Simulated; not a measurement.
Method: DFT PBE, scalar-relativistic, plane waves, PAW. Settings: cutoff 420 eV, Γ-centred meshes spaced at most about 0.3 Å⁻¹, and about 0.25 Å⁻¹ or finer for metals (2π included), Gaussian smearing. No spin polarisation.

Each guess is relaxed in cell and atoms at zero pressure, on a coarse mesh first where it starts far from rest and then on a converged one. The steps can't lower the symmetry of the start, but it can rise. Energies are static (0 K, no zero-point motion).

This guess for SrO isn't its lowest structure:

```
CELL_PARAMETERS angstrom
3.23681 0.00000 0.00000
-1.61841 2.80316 0.00000
0.00000 0.00000 7.83786
ATOMIC_POSITIONS crystal
Sr 0.00000 0.00000 0.79924
Sr 0.00000 0.00000 0.20076
O 0.33333 0.66667 0.00000
O 0.66667 0.33333 0.00000
```

Task: Where does the relaxation end?

Result: P6/mmm at 17.8 Å³/atom → P6/mmm at 24.3 Å³/atom. Conventional cell: a = 3.943 Å, c = 7.213 Å. Sr is surrounded by 6 O at 2.67 Å and 1 Sr at 2.81 Å; O has 3 O at 2.28 Å and 6 Sr at 2.67 Å.

```yaml
crystal:
  lattice:
    - [3.94266, 0.00000, 0.00000]
    - [-1.97133, 3.41444, 0.00000]
    - [0.00000, 0.00000, 7.21296]
  atoms:
    - { symbol: Sr, position: [0.00000, 0.00000, 0.80540] }
    - { symbol: Sr, position: [0.00000, 0.00000, 0.19460] }
    - { symbol: O, position: [0.33333, 0.66667, 0.00000] }
    - { symbol: O, position: [0.66667, 0.33333, 0.00000] }
```

Task: How far does this end lie above the lowest form of SrO relaxed in the same way, and what is that form?

Result: It lies 1.45 eV/atom above the lowest of the 13 forms computed, a structure that the Crystallography Open Database (COD) lists, of the rock salt type. Space group Fm-3m (No. 225), cubic, a = 5.195 Å. Sr is surrounded by 6 O at 2.60 Å; around O lie 6 Sr at 2.60 Å. That form has 17.5 Å³/atom and a gap of 3.33 eV on its mesh; the guess's end has none. Counting O atoms around Sr (those within 1.25 times the shortest such distance or 1.15 times the sum of covalent radii), the guess's end and the lowest form both have Sr 6.

Kohn–Sham gaps at this level usually fall short of measured ones. A magnetic state wasn't ruled out in cells without spin, among them P6/mmm. Some candidate types were left out of the draw beforehand, so a known form may be missing.
